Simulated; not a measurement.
# ScRu: enthalpy under pressure, worked through

Theory: DFT PBE, scalar-relativistic, plane waves, PAW. Run with 420 eV cutoff, 14×14×14 k-mesh, Gaussian smearing of 0.10 eV, no spin polarisation.

Starting point, cell and atoms relaxed:

```
Sc Ru
1.0
     3.21083    0.00000    0.00000
     0.00000    3.21083    0.00000
     0.00000    0.00000    3.21083
Sc Ru
1 1
Cartesian
  1.6054 1.6054 1.6054
  0.0000 0.0000 0.0000
```

Cell and atoms were relaxed at each target pressure within the start's symmetry (Pm-3m), at zero temperature; other phases can be more stable under pressure. H = E + PV with P the target; E is the free energy at the smearing used, whose derivative the pressure is, per atom and counted from zero pressure.

```tsv
P (GPa)	V (Å³/atom)	E − E0 (meV)	H − H0 (meV)
0	16.551	0.0	0.0
2	16.323	1.4	205.1
5	16.011	8.1	507.8
10	15.552	29.4	1000.1
20	14.797	99.2	1946.3
40	13.682	303.9	3719.6
```

Q: Thermodynamics gives dH/dP = V along a relaxed path. Integrate V over P by the trapezoid rule and compare with the computed enthalpies.

A: With 1 eV/Å³ = 160.22 GPa, each step adds the mean volume times ΔP / 160.22:
```
P (GPa)  ∫V dP (meV) H − H0 (meV) difference (meV)
      2        205.2         205.1               0.0
      5        507.9         507.8               0.1
     10       1000.4        1000.1               0.3
     20       1947.5        1946.3               1.2
     40       3725.0        3719.6               5.4
```

V(P) curves upward, so the trapezoid rule runs high; integrating a smooth curve through the same points puts that excess at about 5.4 meV at 40 GPa, against the 5.4 meV found.

Q: At 40 GPa, how much of the enthalpy change is stored energy and how much is the PV term?

A: E rises by 304 meV/atom and PV is 40 × 13.682 / 160.22 = 3416 meV/atom, so PV makes 92 % of ΔH. So between rival structures at high pressure a small difference in volume can outweigh the difference in energy: 1 % of this volume is worth 34.2 meV/atom at this pressure.

Q: What bulk modulus do the lowest pressures give?

A: From the pressures that the runs reached, -2.00 GPa (16.790 Å³) and 1.99 GPa (16.323 Å³), B = −ΔP/Δln V = 3.99 / 0.0282 = 142 GPa, a mean over that range.

Time and hardware: 7 of the runs behind this (inputs of 2 atoms) took 17 to 41 s of wall time each (median 40 s), on one thread (processor not recorded). Among them: PBE cell relaxation, 17 s. The program was a development build.
